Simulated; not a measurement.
# YNi2P2 (I4/mmm): single point with PBE

Aim: the single point of YNi2P2 with PBE.

All numbers are computed with an electronic-structure code; they aren't measurements. Logs are shortened: lines on timing, memory, paths and dates and some standing lists are left out, and cuts for length are marked.

## Step 1: The structure

The structure is tetragonal, space group I4/mmm (No. 139). Conventional cell: a = 3.859 Å, b = 3.859 Å, c = 9.332 Å, α = 90.00°, β = 90.00°, γ = 90.00°. Y (site symmetry 4/mmm) has 8 P at 2.97 Å and 8 Ni at 3.03 Å as nearest neighbours. Around Ni (site symmetry -4m2) lie 4 P at 2.25 Å. P (site symmetry 4mm) is surrounded by 4 Ni at 2.25 Å and 1 P at 2.33 Å.

## Step 2: Single point, PBE, collinear spin, ferromagnetic start

The input, input.yaml:

```yaml
crystal:
  lattice:
    - [-1.9295, 1.9295, 4.666]
    - [1.9295, -1.9295, 4.666]
    - [1.9295, 1.9295, -4.666]
  atoms:
    - { symbol: "Y", position: [0.0, 0.0, 0.0] }
    - { symbol: Ni, position: [0.25, 0.75, 0.5], spin: 1.0 }
    - { symbol: Ni, position: [0.75, 0.25, 0.5], spin: 1.0 }
    - { symbol: P, position: [0.625, 0.625, 0.0] }
    - { symbol: P, position: [0.375, 0.375, 0.0] }
hamiltonian:
  xc: pbe
  pseudopotentials: { kind: paw }
magnetization:
  spin_polarized: true
kpoints:
  mp_grid: { grid: [7, 7, 7] }
scf:
  occupations: { method: fermi_dirac, width: 0.05 }
output:
  forces: true
  stress: true
  eigenvalues: true
```

Potentials or basis: built-in PAW.

Run with:

```sh
dft run input.yaml --threads 2 --pin off --max-ram 5632MiB --backend cpu --events-out ev --progress --plain --runs-dir out
```

The program printed:

```text
Warning: RAYON_NUM_THREADS=2 ignored (pool sized by the plan → 2); use --threads N
Engine: dft, x86_64-unknown-linux-gnu
Pseudopotentials: kind: paw
Pseudopotential: Y, paw, valence charge 11, recommended cutoff 420 eV (normal), Y.paw
Pseudopotential: Ni, paw, valence charge 18, recommended cutoff 420 eV (normal), Ni.paw
Pseudopotential: P, paw, valence charge 5, recommended cutoff 420 eV (normal), P.paw
Functional definition: PBE
  parameter kappa = 0.804
  parameter beta = 0.06672455060314922
  exchange = pbe_x(kappa = kappa, mu = beta*pi^2/3)
  correlation = pbe_c(beta = beta)
Crystal: 5 atoms, lattice volume = 69.486 Å³
Basis set: ecut = 420 eV, 1355 PW (Γ), exchange–correlation on 80×80×80 points (8 copies of the dense FFT grid, shifted against one another)
Bands: 36, of which v1, the nominal top of the filled ones, is band 29 counted from 1 (28 counted from 0)
Symmetry: 16 space group operations
Space group: I4/mmm (ITA 139), of the structure as read, at distance tolerance 4.1e-5 Å
Magnetic group: BNS 139.531 (UNI 1191), of the structure as read, at distance tolerance 4.1e-5 Å
k-points: 40 of 343
Non-local potential: Y, projectors of the file, l = 0: 3, l = 1: 2, l = 2: 2, l = 3: 1
Non-local potential: Ni, projectors of the file, l = 0: 3, l = 1: 2, l = 2: 3, l = 3: 1
Non-local potential: P, projectors of the file, l = 0: 2, l = 1: 2, l = 2: 2
PAW form: soft (Blöchl's): semilocal exchange-correlation on the pseudo side does not see the compensation charge
PAW one-centre angular grid: Y, 590 points (default); XC on 64 Gauss nodes
PAW one-centre angular grid: Ni, 590 points (default); XC on 64 Gauss nodes
PAW one-centre angular grid: P, 110 points (default); XC on 64 Gauss nodes
Initial density: superposition of atomic densities (chi_scale 0.1, normalization cell, long waves kept (reshape's long-wave potential 0.00 eV rms))
Starting moments: Σ|m| = 2 μB on 2 of 5 sites
Initial wavefunctions: pseudopotential atomic-orbital guess
Functional: x = pbe(κ = 0.804, μ = 0.2195149727645171), c = pbe(β = 0.06672455060314922)
SCF iter   1: F=—  HF=-17045.315878 eV  |F-HF|=—  |Δ(HF+E_count)|=         —  Δρ=1.23e-1 (↑1.23e-1 ↓3.67e-2)  dr2=1.41e1  dr2_m=1.38e0  M=0.633 μB ∫|m|=0.858 μB  β_m=0.30  ethr=3.10e-3  ⟨swp⟩=6.4  Hψ=11470  notcnv=0
Mixer restart at iter 1: flushing history
preconditioner: auto → Kerker (q_TF=auto, 2.640 Å⁻¹)  [metal: Δε(μ)=0.016 eV  Ē_g=9.922 eV  σ=0.050 eV  W_gap=0.08  n_scr=22 (ndim 8)  ℏωp=27.8 eV  f_vac=0.000  D(μ)=4.34/eV (n_scr^D=36)]
spin=Collinear: Kerker preconditioning applied to the charge; magnetization (m = ρ↑ − ρ↓) channel mixes plain (no charge-response kernel on spin).
SCF iter   2: F=—  HF=-17040.566706 eV  |F-HF|=—  |Δ(HF+E_count)|=    4.75e0  Δρ=7.71e-2 (↑3.62e-2 ↓7.71e-2)  dr2=8.43e-1  dr2_m=1.89e0  M=0.164 μB ∫|m|=0.337 μB  β_m=0.30  ethr=3.10e-3  ⟨swp⟩=3.0  Hψ=6567  notcnv=0  defer=104
SCF iter   3: F=—  HF=-17042.013417 eV  |F-HF|=—  |Δ(HF+E_count)|=    1.45e0  Δρ=5.26e-2 (↑3.48e-2 ↓5.26e-2)  dr2=2.55e-1  dr2_m=1.16e0  M=0.119 μB ∫|m|=0.263 μB  β_m=0.26  ethr=1.48e-3  ⟨swp⟩=2.1  Hψ=4965  notcnv=0  defer=126
SCF iter   4: F=—  HF=-17043.552514 eV  |F-HF|=—  |Δ(HF+E_count)|=    1.54e0  Δρ=3.91e-2 (↑1.47e-2 ↓3.91e-2)  dr2=4.07e-1  dr2_m=4.33e-1  M=0.052 μB ∫|m|=0.144 μB  β_m=0.57  ethr=4.47e-4  ⟨swp⟩=2.2  Hψ=4379  notcnv=0  defer=126
SCF iter   5: F=—  HF=-17044.622520 eV  |F-HF|=—  |Δ(HF+E_count)|=    1.07e0  Δρ=6.09e-3 (↑4.85e-3 ↓6.09e-3)  dr2=3.72e-2  dr2_m=1.55e-2  M=0.007 μB ∫|m|=0.028 μB  β_m=0.78  ethr=4.47e-4  ⟨swp⟩=3.0  Hψ=6199  notcnv=0  defer=127
SCF iter   6: F=—  HF=-17044.620453 eV  |F-HF|=—  |Δ(HF+E_count)|=   2.07e-3  Δρ=3.57e-3 (↑3.14e-3 ↓3.57e-3)  dr2=1.64e-2  dr2_m=4.59e-5  M=-0.001 μB ∫|m|=0.002 μB  β_m=0.89  ethr=6.53e-5  ⟨swp⟩=2.1  Hψ=4816  notcnv=0  defer=127
SCF iter   7: F=—  HF=-17044.624484 eV  |F-HF|=—  |Δ(HF+E_count)|=   4.03e-3  Δρ=1.27e-3 (↑2.80e-4 ↓1.27e-3)  dr2=5.43e-4  dr2_m=2.96e-4  M=-0.001 μB ∫|m|=0.004 μB  β_m=0.87  ethr=2.88e-5  ⟨swp⟩=2.0  Hψ=4277  notcnv=0  defer=127
SCF iter   8: F=—  HF=-17044.625066 eV  |F-HF|=—  |Δ(HF+E_count)|=   5.82e-4  Δρ=3.32e-4 (↑3.32e-4 ↓1.66e-4)  dr2=5.73e-5  dr2_m=3.24e-5  M=-0.000 μB ∫|m|=0.001 μB  β_m=0.94  ethr=9.52e-7  ⟨swp⟩=2.2  Hψ=4509  notcnv=0  defer=127
SCF iter   9: F=—  HF=-17044.625067 eV  |F-HF|=—  |Δ(HF+E_count)|=   7.54e-7  Δρ=1.25e-4 (↑4.00e-5 ↓1.25e-4)  dr2=2.23e-5  dr2_m=1.36e-6  M=0.000 μB ∫|m|=0.000 μB  β_m=0.97  ethr=1.01e-7  ⟨swp⟩=1.5  Hψ=3180  notcnv=0  defer=127
SCF iter  10: F=—  HF=-17044.625065 eV  |F-HF|=—  |Δ(HF+E_count)|=   2.07e-6  Δρ=1.86e-5 (↑1.86e-5 ↓7.65e-6)  dr2=3.89e-7  dr2_m=2.71e-8  M=0.000 μB ∫|m|=0.000 μB  β_m=0.98  ethr=3.91e-8  ⟨swp⟩=2.0  Hψ=3574  notcnv=0  defer=127
SCF iter  11: F=—  HF=-17044.625065 eV  |F-HF|=—  |Δ(HF+E_count)|=   3.11e-8  Δρ=1.94e-6 (↑1.91e-6 ↓1.94e-6)  dr2=1.26e-8  dr2_m=6.82e-12  M=-0.000 μB ∫|m|=0.000 μB  β_m=0.98  ethr=6.82e-10  ⟨swp⟩=2.0  Hψ=3997  notcnv=0  defer=127
SCF iter  12: F=-17044.625065 eV  HF=-17044.625065 eV  |F-HF|=9.63e-8  |Δ(HF+E_count)|=   1.01e-8  Δρ=6.97e-6 (↑6.89e-6 ↓6.97e-6)  dr2=9.96e-8  dr2_m=1.54e-12  M=-0.000 μB ∫|m|=0.000 μB  ethr=2.21e-11  ⟨swp⟩=7.7  Hψ=10979  notcnv=0
SCF 1 converged in 12 iterations: F = -17044.625065 eV  dr2 = 9.96e-8
WARN: the starting moments were not kept: the SCF closed with an absolute magnetisation of 7.8e-7 μB, where they sum to 2 μB in size (2 sites). That is at most 0.1 of that sum. Measured as dr2_m measures the in/out step, that magnetisation stands 2.8e-13 eV from none, at or under the dr2_threshold of 1.0e-7 eV: it is no larger than a step whose dr2_m would equal this threshold. The system may hold no moment; this SCF shows only that its start led to no more than that. To try another start: raise the starting moments (crystal.atoms[].spin, magnetization.per_species, magnetization.initial_magnetization, or on a non-collinear deck that types none of these the spinor_matrix: blocks that start its atoms; where the total moment is fixed, keep their sum and leave initial_magnetization as it is; typed ones take the place of any that the run laid by itself, positive ones on a crystal's lanthanoids without a Hubbard term where scf.initial_density.shell_occupations: [] is typed) or, if the notice of its spin-set hold's release reads "site moments contracting" or "site moments show no strong build", lengthen the hold (scf.mixing.spin_hold: { on: { confirm: 4 } }). Each may lead to a state that holds a moment. A second SCF, from the converged charge density, with the starting moments and any scf.initial_density.shell_occupations laid on it anew, would have followed, and was not run: the deck does not ask for one (magnetization.retry_lost_moments is false, the default). To let it run, set magnetization.retry_lost_moments: true and run the deck again, where that key's refused combinations let it; where memory then withholds it, that run's warning says so.
SCF converged after 12 iterations
Magnetization: -0.0000 μB (28.5000 up, 28.5000 down)
Absolute magnetization: 0.0000 μB (∫|ρ↑−ρ↓|, with the PAW one-centre terms)
Spin contamination: 0.0000 ħ² per cell (⟨S²⟩ above its minimum at these occupations)
Per-site moments (μB) at R_I (Å): [(3.875997235760002e-8, 1.2241359028125463), (-2.258545269679995e-7, 0.9300656170148024), (-2.2585452676323178e-7, 0.9300656170148024), (1.0060217658177972e-8, 0.9300656170148024), (1.0060217589568333e-8, 0.9300656170148024)]
Free energy (F): -17044.625065 eV
Harris-Foulkes:  -17044.625065 eV  (|F-HF|=9.63e-8)
Internal energy: -17044.613437 eV  (E = F + TS)
E sigma→0 (E₀):  -17044.619251 eV
Entropy (-TS):   -0.011627 eV (-2.325 meV/atom)
Fermi energy:    15.510816 eV
--- Per-component energies (eV) ---
  E_band       = -660.127210
  E_kinetic    = 1027.703579
  E_local      = -9895.831791  (includes V_loc(G=0)·N_el)
  E_nonlocal   = 1391.196097
  E_hartree    = 4247.508096
  E_xc         = -473.421853
  E_vxc        = -549.569465  (∫ρ·V_xc dr)
  E_paw        = -7228.723082  (= ΣΔE_a)
  E_vpaw       = -1128.682768  (= ΣTr[D̂ρ^β])
  E_aug_tail   = 0.001047  (compensation charges beyond the density's cutoff)
  E_ewald      = -6113.045530
  E_smearing   = -0.011627  (= −TS)
  E_closure    = 0.000000  (closes the sum)
  Σ components = -17044.625065   (vs F -17044.625065, Δ=0.00e0)
--- Forces (eV/Å), atoms counted from 1 ---
  atom   1  Y     -0.00000000     0.00000000     0.00000000
  atom   2  Ni     0.00000000     0.00000000     0.00000000
  atom   3  Ni    -0.00000000     0.00000000     0.00000000
  atom   4  P     -0.00000000    -0.00000000    -0.30523176
  atom   5  P      0.00000000    -0.00000000     0.30523176
  max |Σ_I F_I| component: 5.55e-17 eV/Å
--- Stress (GPa, compression-positive) ---
        3.343680       0.000000       0.000000
        0.000000       3.343680       0.000000
        0.000000       0.000000       3.290500
  P = ⅓ Tr σ = 3.3260 GPa (33.260 kbar)
--- Band table (eV; the first three rows and the last of 80) ---
  k-point 0 ↑: bands = ["-88.0583", "-88.0520", "-48.5280", "-48.5200", "-48.4724", "-48.4724", "-48.4323", "-48.4323", "-26.9864", "-7.0845", "-7.0178", "-7.0178", "1.3485", "5.3380", "7.7420", "10.7258", "10.7258", "11.5944", "11.5944", "11.8453", "11.9414", "13.2211", "13.3013", "13.6851", "13.6851", "13.7673", "14.2770", "14.5260", "15.7237", "15.7237", "18.0137", "18.6851", "18.7914", "19.1397", "19.1794", "20.7034"]
  k-point 1 ↑: bands = ["-88.0577", "-88.0526", "-48.5272", "-48.5208", "-48.4733", "-48.4642", "-48.4407", "-48.4316", "-26.9824", "-7.0752", "-7.0670", "-7.0495", "1.6780", "5.2558", "7.9958", "10.0808", "10.6998", "10.8193", "11.7323", "12.0686", "12.1025", "13.1633", "13.2208", "13.5545", "13.5585", "13.5626", "14.0749", "14.6844", "14.8939", "16.7983", "18.4138", "18.4336", "19.1220", "20.0432", "20.2687", "20.6346"]
  k-point 2 ↑: bands = ["-88.0564", "-88.0540", "-48.5255", "-48.5224", "-48.4752", "-48.4596", "-48.4457", "-48.4301", "-26.9735", "-7.1493", "-7.1203", "-7.0562", "2.3280", "5.1606", "8.1488", "9.5800", "9.8035", "10.6972", "11.8646", "12.2488", "12.3289", "12.8158", "13.0288", "13.3324", "13.3373", "13.4509", "13.8542", "14.6662", "14.7681", "18.0804", "18.3549", "18.7762", "18.8097", "19.1398", "19.3847", "20.6999"]
  k-point 39 ↓: bands = ["-88.0580", "-88.0523", "-48.5277", "-48.5204", "-48.4705", "-48.4705", "-48.4344", "-48.4343", "-26.9837", "-7.1153", "-7.0643", "-7.0130", "2.5167", "3.3534", "9.2680", "10.5880", "10.8206", "10.9694", "10.9721", "12.0237", "12.0493", "12.5914", "13.3927", "13.7189", "13.8477", "14.5989", "14.7186", "15.9116", "16.3976", "17.3867", "17.4419", "17.4791", "17.5926", "18.4291", "18.8509", "19.0019"]
```

It took 4.9 s on 2 threads of Intel Xeon 6975P-C (Granite Rapids), shared host; peak memory 0.58 GiB.

What came out:

- Free energy: -17044.6251 eV
- Pressure: 3.3 GPa
- Largest force: 0.305 eV/Å
- Band gap on the k mesh: none (metal or under the smearing width)
- Net moment: 0.00 μB per cell
- Absolute moment: 0.00 μB per cell

Forces in eV/Å, atoms in the order of the input:
```
Y    0.000  0.000  0.000
Ni   0.000  0.000  0.000
Ni   0.000  0.000  0.000
P    0.000  0.000 -0.305
P    0.000  0.000  0.305
```

Levels at points of the mesh, in eV from the Fermi level:
Spin up:
```tsv
k point	band 27	band 28	band 29	band 30	band 31	band 32
(0.00, 0.00, 0.00)	-1.23	-0.98	0.21	0.21	2.50	3.17
```
Spin down:
```tsv
k point	band 27	band 28	band 29	band 30	band 31	band 32
(0.00, 0.00, 0.00)	-1.23	-0.98	0.21	0.21	2.50	3.17
```

Caveat: the cell's inner coordinates are idealised or old, which leaves forces on the atoms; the starting moments weren't kept.
